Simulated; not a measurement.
CaH₄Cl₂O₂: field gradients at two levels of theory

Cell: a computed structure from the Materials Project (it need not be an observed phase), taken as it stands.

```
Ca H Cl O
1.0
     5.89855    0.00000    0.00000
     0.00000    7.60072    0.00000
     0.00000    0.00000   12.12594
Ca H Cl O
4 16 8 8
Cartesian
  0.0000 5.9468 9.0945
  2.9493 5.4542 3.0315
  0.0000 1.6539 3.0315
  2.9493 2.1465 9.0945
  2.3670 5.4368 7.3153
  0.5823 5.9643 1.2524
  5.3163 5.9643 4.8106
  3.5315 5.4368 10.8736
  3.5315 2.1639 4.8106
  5.3163 1.6364 10.8736
  0.5823 1.6364 7.3153
  2.3670 2.1639 1.2524
  1.5025 6.4679 6.4935
  1.4468 4.9332 0.4306
  4.4517 4.9332 5.6324
  4.3961 6.4679 11.6954
  4.3961 1.1328 5.6324
  4.4517 2.6675 11.6954
  1.4468 2.6675 6.4935
  1.5025 1.1328 0.4306
  4.2408 4.1886 7.7017
  4.6070 7.2125 1.6387
  1.2916 7.2125 4.4242
  1.6577 4.1886 10.4872
  1.6577 3.4121 4.4242
  1.2916 0.3882 10.4872
  4.6070 0.3882 7.7017
  4.2408 3.4121 1.6387
  1.5453 5.9783 7.3425
  1.4040 5.4227 1.2796
  4.4946 5.4227 4.7834
  4.3532 5.9783 10.8464
  4.3532 1.6224 4.7834
  4.4946 2.1780 10.8464
  1.4040 2.1780 7.3425
  1.5453 1.6224 1.2796
```

Sites (sets of like atoms) are named by element and the number of their first atom in this list.

First run. Level of theory: DFT, PBE, plane waves and PAW, scalar-relativistic, 420 eV cutoff, Γ-centred 4×3×2 k-points, Fermi–Dirac smearing 0.02 eV.

```csv
site,atom,V_zz (10²¹ V/m²),η
Ca,1,-3.19,0.24
H5,5,3.60,0.14
H13,13,3.68,0.13
Cl,21,-3.30,0.26
O,29,-14.86,0.73
```

Second run. The same atoms and settings, except that the functional is LDA.

(1) Given the first result, estimate the second.

## Answers

(1) 

| site | atom | V_zz | η | change of V_zz |
| --- | --- | --- | --- | --- |
| Ca | 1 | -3.31 | 0.22 | -0.12 |
| H5 | 5 | 3.65 | 0.13 | +0.05 |
| H13 | 13 | 3.73 | 0.13 | +0.05 |
| Cl | 21 | -3.28 | 0.25 | +0.02 |
| O | 29 | -13.94 | 0.73 | +0.92 |

The largest change of V_zz is on O, from -14.86 to -13.94. In per cent, |V_zz| changes by +4 on Ca, +1 on H, -1 on Cl, -6 on O (all sites that start above 0.5).

The lattice is static: at room temperature water may turn and average the couplings of its hydrogen.
For the second run: The largest force is 0.6 eV/Å, so the atoms aren't at the calculated equilibrium and relaxing them would move these values.

Run times: of two timed runs behind this (inputs of 36 atoms), the shorter took 2.2 min of wall time and the longer 2.7 min, on one thread of Arm Neoverse N1. Launch command: `dft run input.yaml --threads 1 --pin off --max-ram 2560MiB --backend cpu --events-out ev --progress --plain --runs-dir out`. The hosts were shared with other jobs. The program was a development build.
